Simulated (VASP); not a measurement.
Write the native input for VASP 6.6.1 that does the following.

```
Task                   : single point
Functional             : PBEsol
Potentials or basis    : VASP PAW PBE potentials, release 64 (Sc_sv, Cu)
Cutoff                 : 520 eV
k mesh                 : 12 × 12 × 12
Occupations            : gaussian, width 0.1 eV
Spin                   : no spin polarisation
Dipole correction      : no
Further INCAR settings : ALGO = Fast; EDIFF = 1e-06; NBANDS = 18
```

The structure of ScCu lies in POSCAR:

```
ScCu
1.0
    3.4295154945      0.0000000000      0.0000000000
    0.0000000000      3.4295154945      0.0000000000
    0.0000000000      0.0000000000      3.4295154945
Sc Cu
1 1
Direct
    0.0000000000      0.0000000000      0.0000000000
    0.5000000000      0.5000000000      0.5000000000
```

The cell comes from a database or a generator and needn't be the stable form of this composition.

The cell isn't the ideal one: Al replaced by Sc, lengths x 1.116, strained and moved within the space group.

The input as run:

INCAR

```
PREC = Accurate
ENCUT = 520
EDIFF = 1E-6
ISMEAR = 0
SIGMA = 0.1
LREAL = F
LASPH = T
NELM = 100
ALGO = Fast
ISIF = 2
LWAVE = F
LCHARG = F
GGA = PS
NBANDS = 18
```

KPOINTS

```
regular mesh
0
Gamma
  12 12 12
```

Potentials or basis: VASP PAW PBE potentials, release 64 (Sc_sv, Cu).

Run with:

```bash
$ cat potpaw_PBE.64/Sc_sv/POTCAR potpaw_PBE.64/Cu/POTCAR > POTCAR
$ mpirun -np 1 vasp_std > vasp.out
```

Results of the run:

```
Pressure               : -12.6 GPa
Band gap on the k mesh : none (metal or under the smearing width)
```

Caveat: the PAW data sets were made with another functional, which shifts forces and pressure a little.

Wall time 46 s on 1 thread of AMD EPYC 9R45 96-Core Processor (Zen 5), on a shared host, peak memory 0.17 GiB.
